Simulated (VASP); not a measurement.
Write the native input for VASP 6.6.1 that does the following.

- Task: single point
- Functional: PBE
- Potentials or basis: VASP PAW PBE potentials, release 64 (Al, C, Mg)
- Cutoff: 520 eV
- k mesh: 9 × 9 × 5
- Occupations: fermi-dirac, width 0.1 eV
- Spin: no spin polarisation
- Dipole correction: no
- Further INCAR settings: ALGO = Normal; EDIFF = 1e-06; NBANDS = 16

The structure of MgAl2C2 lies in POSCAR:

```
MgAl2C2
1.0
    3.3752120000      0.0000000000      0.0000000000
   -1.6876060000      2.9230220000      0.0000000000
    0.0000000000      0.0000000000      5.8139210000
Al C Mg
2 2 1
Direct
    0.3333300000      0.6666700000      0.3773000000
    0.6666700000      0.3333300000      0.6227000000
    0.3333300000      0.6666700000      0.7346000000
    0.6666700000      0.3333300000      0.2654000000
    0.0000000000      0.0000000000      0.0000000000
```

The input as run:

INCAR

```
SYSTEM = MgAl2C2
PREC     = Accurate       ! precision mode
ENCUT    = 520            ! plane-wave cutoff, eV
EDIFF    = 1E-6           ! SCF threshold, eV
ISMEAR   = -1             ! smearing method
SIGMA    = 0.1            ! smearing width, eV
LREAL    = .FALSE.        ! projectors in reciprocal space
LASPH    = .TRUE.         ! aspherical terms in the spheres
NELM     = 100            ! most SCF steps
ALGO     = Normal         ! electronic algorithm
ISIF     = 2              ! what is computed and relaxed
LWAVE    = .FALSE.        ! write WAVECAR
LCHARG   = .FALSE.        ! write CHGCAR
GGA      = PE             ! functional
NBANDS   = 16             ! bands
```

KPOINTS

```
Automatic mesh
0
G
  9 9 5
  0 0 0
```

Potentials or basis: VASP PAW PBE potentials, release 64 (Al, C, Mg).

The run is started by

```console
$ cat potpaw_PBE.64/Al/POTCAR potpaw_PBE.64/C/POTCAR potpaw_PBE.64/Mg/POTCAR > POTCAR
$ mpirun -np 1 vasp_std > vasp.out
```

It gave:

```json
{
 "Pressure": "3.1 GPa",
 "Largest force": "3.084 eV/Å",
 "Band gap on the k mesh": "1.64 eV, indirect (least direct gap 2.58 eV)"
}
```

Caveat: an odd mesh through Γ misses points on the zone boundary, where band edges often lie; forces of over 1 eV/Å show positions far from the minimum, so gaps and moduli don't describe the material at rest.

Wall time 2.7 min on 1 thread of Intel(R) Xeon(R) Platinum 8375C CPU @ 2.90GHz (Ice Lake) (shared host), peak memory 0.26 GiB.
